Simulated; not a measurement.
ZnPt: reading a single point

```xyz
2
Lattice="2.8705 0.0000 0.0000 0.0000 2.8705 0.0000 0.0000 0.0000 3.5180" Properties=species:S:1:pos:R:3 pbc="T T T"
Pt    0.0000    0.0000    0.0000
Zn    1.4353    1.4353    1.7590
```

Single point with PBE, no spin polarisation. Cutoff 420 eV, PAW datasets, 12×12×10 Γ-centred k mesh, fermi-dirac filling (width 0.1 eV).

What is the formation energy?

-0.56 eV an atom against the elements' usual phases (free molecules for gases, crystals otherwise, with no correction for O₂ or N₂), so it is bound against them; other compounds may still compete. Relaxing would lower it.

Is the cell too large or too small?

The pressure is 1.3 GPa (compression positive), so with the atoms held at these fractions the cell would first expand.

Describe some of the short contacts.

Pt–Zn at 2.69 Å: least valence density 0.30 e/Å³ and ELF 0.24 there. Pt–Pt at 2.87 Å: least valence density 0.34 e/Å³ and ELF 0.32 there. Zn–Zn at 2.87 Å: least valence density 0.17 e/Å³ and ELF 0.21 there. These are pseudo-fields; inside the PAW spheres they differ from the all-electron ones.

Give the Bader charges.

Bader charges in e: Zn +0.62, Pt -0.62. In the mean Zn gives up most and Pt takes most.

Is there a gap?

It is a metal, with about 0.44 states/eV a cell as the mean within 0.25 eV of the Fermi level.

Origin: a database entry at a rescaled volume.

Time and hardware: the run behind this (2 atoms in its input) took 21 s (wall time) on one thread (processor not recorded). The program was a development build.
